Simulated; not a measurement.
LiNbO3: an elastic constant from a strain scan

All numbers below come from an electronic-structure code, DFT r2SCAN, scalar-relativistic, plane waves, PAW. Settings: plane waves to 500 eV, k-mesh 6×6×6 (Γ-centred), Gaussian smearing 0.05 eV. No spin polarisation. Energies are free energies at this smearing, counted from the undisturbed cell; pressure is positive in compression.

Reference structure (relaxed at this level; this form isn't the usual structure):

```yaml
crystal:
  lattice:
    - [2.59239, 1.49672, 4.56282]
    - [-2.59239, 1.49672, 4.56282]
    - [0.00000, -2.99343, 4.56282]
  atoms:
    - { symbol: Li, position: [0.25000, 0.25000, 0.25000] }
    - { symbol: Li, position: [0.75000, 0.75000, 0.75000] }
    - { symbol: Nb, position: [0.00000, 0.00000, 0.00000] }
    - { symbol: Nb, position: [0.50000, 0.50000, 0.50000] }
    - { symbol: O, position: [0.12848, 0.37152, 0.75000] }
    - { symbol: O, position: [0.75000, 0.12848, 0.37152] }
    - { symbol: O, position: [0.37152, 0.75000, 0.12848] }
    - { symbol: O, position: [0.87152, 0.62848, 0.25000] }
    - { symbol: O, position: [0.25000, 0.87152, 0.62848] }
    - { symbol: O, position: [0.62848, 0.25000, 0.87152] }
```

The cell is strained by ε times the Voigt pattern (0, 0, 0, 0, 0, 1) (xx, yy, zz, yz, xz, xy; engineering shear) with fractional coordinates fixed. The cell holds 10 atoms in V0 = 106.22 Å³. The stress column is τ = (1/V0) dE/dε, got from the stress tensor σ (compression positive) at each point as −det(1 + εP) σ : P(1 + εP)⁻¹, with P the pattern as a tensor.

```
      ε  ΔE (meV/atom)  τ (GPa)
-0.0525         11.246   -6.472
-0.0450          8.259   -5.544
-0.0375          5.733   -4.617
-0.0300          3.668   -3.692
-0.0225          2.061   -2.768
-0.0150          0.915   -1.845
-0.0075          0.227   -0.922
 0.0000          0.000    0.000
 0.0075          0.227    0.922
 0.0150          0.915    1.845
 0.0225          2.061    2.768
 0.0300          3.668    3.692
 0.0375          5.733    4.617
 0.0450          8.259    5.544
 0.0525         11.246    6.472
 0.0600              ?        ?
```

Which combination of elastic constants does this scan measure, and how large is it?

For small ε, τ = τ0 + Kε with K = pᵀCp, which for this pattern is C66 in the Cartesian frame shown. The parabola through τ at ε = -0.0075, 0 and 0.0075 has slope K = 123 GPa at zero. The energies per cell, E = NΔE, of the same two points give K = 2[E(ε₊)/ε₊ − E(ε₋)/ε₋]/[(ε₊ − ε₋)V0] = 122 GPa, in agreement. These are clamped-ion values.

Predict the withheld row at ε = 0.0600 from the harmonic law, and compare.

ΔE = V0(τ0 ε + Kε²/2)/N = 14.674 meV/atom and τ = 7.38 GPa. The calculation gives 14.696 meV/atom and 7.40 GPa, a miss of 0.1 % of the harmonic energy, so the harmonic law still holds here.

Forces appear on the atoms along this scan, and letting them relax would lower the energy and soften the response.

Timing: 9 of the runs behind this (r2SCAN single point; inputs of 10 atoms) needed 6 to 19 s of wall time each (median 18 s), on 2 threads of Intel Xeon Platinum 8488C (Sapphire Rapids). Launch command: `dft run input.yaml --threads 2 --pin off --max-ram 5120MiB --backend cpu --events-out ev --progress --plain --runs-dir out`. The hosts were shared, so the times are rough. The program was a development build.
